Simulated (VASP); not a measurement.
Crystal: ScPt.

```
Sc Pt
1.0
     3.26303    0.00000    0.00000
     0.00000    3.26303    0.00000
     0.00000    0.00000    3.26303
Sc Pt
1 1
Direct
  0.50000 0.50000 0.50000
  0.00000 0.00000 0.00000
```

The cell comes from a database or a generator and needn't be the stable form of this composition.

Base run:

| Item | Value |
| --- | --- |
| Program | VASP 6.6.1 |
| Functional | r2SCAN |
| Potentials or basis | VASP PAW PBE potentials, release 64 (Sc_sv, Pt) |
| Cutoff | 520 eV |
| k mesh | 12 × 12 × 12 |
| Occupations | gaussian, width 0.1 eV |
| Spin | no spin polarisation |

Its results: band gap on the k mesh none (metal or under the smearing width); pressure 4.0 GPa.

Question: The run is repeated on the same cell with these changes: functional from r2SCAN to PBEsol; cutoff from 520 eV to 900 eV. What comes out?

Answer: Band gap on the k mesh none (metal or under the smearing width); pressure 0.0 GPa.

Caveats: the PAW data sets were made with another functional, which shifts forces and pressure a little.

Wall time of the runs with 2 atoms in the input: PBEsol single point, 94 s; r2SCAN single point, 2.6 min. They ran on one MPI rank of Intel Xeon Platinum 8259CL (Skylake/Cascade Lake). Launch command: `mpirun -np 1 vasp_std > vasp.out`. Each time covers all that its run computed. The hosts were shared with other jobs.
